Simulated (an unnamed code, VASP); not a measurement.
TiH: VASP beside the unnamed code

```
Ti H
1.0
     2.87758    0.00000    0.00000
    -1.43879    2.49206    0.00000
     0.00000    0.00000    5.26329
Ti H
2 2
Direct
  0.00000 0.00000 0.50000
  0.00000 0.00000 0.00000
  0.33333 0.66667 0.25000
  0.66667 0.33333 0.75000
```

The cell comes from a database or a generator and needn't be the stable form of this composition.

Alike in both runs: task single point; functional LDA; k mesh 11 × 11 × 5; occupations gaussian, width 0.02 eV; no spin polarisation.

```csv
,VASP,unnamed code
version,VASP 6.6.1,unnamed code
potentials or method,"VASP PAW LDA potentials, release 64 (Ti_pv, H)",unnamed-code PAW
plane-wave cutoff (eV),520,420
valence electrons in the cell,22,26
```

The unnamed code gave:

| Quantity | Value |
| --- | --- |
| gap on the k mesh at the Fermi level (eV) | none |
| pressure (GPa) | -9.0 |
| largest component of the traceless stress (GPa) | 1.08 |

Q: Estimate VASP's values.

A: gap on the k mesh at the Fermi level (eV): none; pressure (GPa): -8.9; largest component of the traceless stress (GPa): 1.09.

A gap of «none» marks a metal or a gap that the smearing closes. The two sets of potentials don't hold the same shells in valence.

Caveats: the PAW data sets come from PBE, with cores solved anew for the run's functional, which leaves a small shift of forces and pressure (unnamed code).

Cost of the runs:

- unnamed code: 1 s of wall time on 2 threads of an Arm Neoverse V2, started by `dft run input.yaml --threads 2 --pin off --max-ram 5632MiB --backend cpu --events-out ev --progress --plain --runs-dir out`.

Each run was timed once on a host shared with other jobs, which can slow it. A time includes anything else that the run computed. The unnamed code was a development build.
